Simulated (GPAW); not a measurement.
Runs of GPAW 26.7.0 on TePb. It takes space group Fm-3m (No. 225, cubic). The conventional cell has a = 6.462 Å, b = 6.462 Å, c = 6.462 Å, α = 90.00°, β = 90.00°, γ = 90.00°. Pb (site symmetry m-3m) has 6 Te at 3.23 Å as nearest neighbours. Te (site symmetry m-3m) has 6 Pb at 3.23 Å as nearest neighbours. 

```tsv
task	level	potentials or basis	cell	k mesh	cutoff (eV)	smearing	maxiter	convergence	displacement	relaxed first	mixer	other keys	mesh quality	pressure (GPa)	relaxed volume (Å³/atom)
relaxation of cell and atoms	RPBE+D4	the program's PAW data sets (release 1.2.1) made for this functional, pw	relaxed	7 × 7 × 7	600	fermi-dirac 0.05 eV	150	density=1e-05 forces=0.0001	-	-	-	-	not flagged	0.0	(a)
relaxation of cell and atoms	RPBE+D3(BJ)	the program's PAW data sets (release 1.2.1) made for this functional, pw	relaxed	7 × 7 × 7	600	fermi-dirac 0.05 eV	150	density=1e-05 forces=0.0001	-	-	-	-	not flagged	0.0	26.75
relaxation of cell and atoms	RPBE	the program's PAW data sets (release 1.2.1) made for this functional, pw	relaxed	7 × 7 × 7	600	fermi-dirac 0.05 eV	150	density=1e-05 forces=0.0001	-	-	-	-	not flagged	0.0	36.59
single point	PBE	GPAW PAW data sets (gpaw-data 1.2.1), pw	as given	7 × 7 × 7	600	fermi-dirac 0.05 eV	150	-	-	-	-	-	not flagged	(b)	-
Born charges	PBE	GPAW PAW data sets (gpaw-data 1.2.1), pw	relaxed	5 × 5 × 5	510	fermi-dirac 0.01 eV	150	density=1e-06 eigenstates=1e-09	0.01	cell	-	-	coarse	0.0	-
electron localisation function	PBE	GPAW PAW data sets (gpaw-data 1.2.1), pw	as given	5 × 5 × 5	510	fermi-dirac 0.01 eV	150	-	-	-	-	-	coarse	1.7	-
```

Alike in all rows: no spin polarisation.

Question: Estimate the missing entries.

Answer: (a) 33.47; (b) 1.8.

Caveats: the real-space grid changes only in steps as the cell moves (some runs); the cutoff is short for stress and forces, so pressures can be off by a GPa or more (some runs); the volume moved by over 15 % at a fixed basis, so the end points are rough (some runs); the density grid can change from cell to cell, which puts small steps into energies and stress (some runs); some modes are imaginary (some runs).

Cost: 6 timed runs behind this (inputs of 2 atoms) needed 7.3 s to 4.3 min of wall time each (median 66 s), on one thread of AMD EPYC 7B13 (Zen 3) or Arm Neoverse V2. Among them: PBE single point, 16 s; RPBE cell relaxation, 59 s; RPBE+D3(BJ) cell relaxation, 72 s; RPBE+D4 cell relaxation, 77 s. The times give a sense of scale, and aren't a controlled comparison. The hosts were shared with other jobs.
